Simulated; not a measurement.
An input for the program (SiRu):

run.py

```python
import json

import ase.io
import numpy as np
from ase.calculators.calculator import CalculationFailed, Calculator
from ase.stress import full_3x3_to_voigt_6_stress
from ase.units import GPa

import dft as az

class DftCalculator(Calculator):
    implemented_properties = ["energy", "free_energy", "forces", "stress", "magmom"]

    def calculate(self, atoms, properties, system_changes):
        super().calculate(atoms, properties, system_changes)
        structure = atoms.copy()
        structure.set_constraint()
        structure.set_momenta(None)
        structure.set_masses(None)
        outcome = (
            az.Crystal.from_ase(structure)
            .calculation()
            .basis(xc_grid=2)
            .functional("wpbeh")
            .pseudopotentials(kind="nc")
            .scf(tolerance=2e-10)
            .occupations(method="cold", width=0.05)
            .forces()
            .stress()
            .run(threads=2)
        )
        if not outcome.report["converged"]:
            raise CalculationFailed("SCF not converged")
        report = outcome.report
        self.results = {
            "free_energy": report["lagrangian_ev"],
            "energy": report["lagrangian_ev"],
            "forces": np.array(report["forces_ev_ang"]),
            "stress": -GPa * full_3x3_to_voigt_6_stress(report["stress_gpa"]),
            "magmom": report["magnetization_mub"],
        }

np.set_printoptions(precision=5, suppress=True, linewidth=110)
atoms = ase.io.read("SiRu.cif")
atoms.info.pop("occupancy", None)
atoms.calc = DftCalculator()
print(f"free energy {atoms.get_potential_energy():.6f} eV")
print("forces (eV/A)", atoms.get_forces(), sep="\n")
print("stress (GPa, Voigt, tension positive)", atoms.get_stress() / GPa, sep="\n")
print(f"moment {atoms.get_magnetic_moment():.4f} muB")
```

Contents of SiRu.cif:

```cif
data_SiRu
_cell_length_a 2.91612407
_cell_length_b 2.91612407
_cell_length_c 2.91612407
_cell_angle_alpha 90.00000000
_cell_angle_beta 90.00000000
_cell_angle_gamma 90.00000000
_space_group_name_H-M_alt 'P1'
_space_group_name_Hall 'P 1'
_space_group_IT_number 1
loop_
_space_group_symop_operation_xyz
'x,y,z'
loop_
_atom_site_label
_atom_site_type_symbol
_atom_site_symmetry_multiplicity
_atom_site_Wyckoff_symbol
_atom_site_fract_x
_atom_site_fract_y
_atom_site_fract_z
_atom_site_occupancy
Ru1 Ru 1 a 0.0000000000 0.0000000000 0.0000000000 1
Si1 Si 1 a 0.5000000000 0.5000000000 0.5000000000 1
```

Potentials or basis: NC.

Command:

```bash
$ python run.py
```

Problem. Does this run start?

Solution. The run stopped without a result. It printed:

Output:

```text
Traceback (most recent call last):
  File "run.py", line 49, in <module>
  File "run.py", line 31, in calculate
  [frames inside libraries left out]
dft.errors.InputError: no k-points: add .kpoints(mesh), or .kpoints with spacing=, density= or length=, or points= for k-points listed one by one  [kpoints.mp_grid]
```

Timing: the wPBEh single point behind this (2 atoms in its input) lasted 0.79 s of wall time on 2 threads of Arm Neoverse V1. The host was shared with other jobs. The program was a development build.
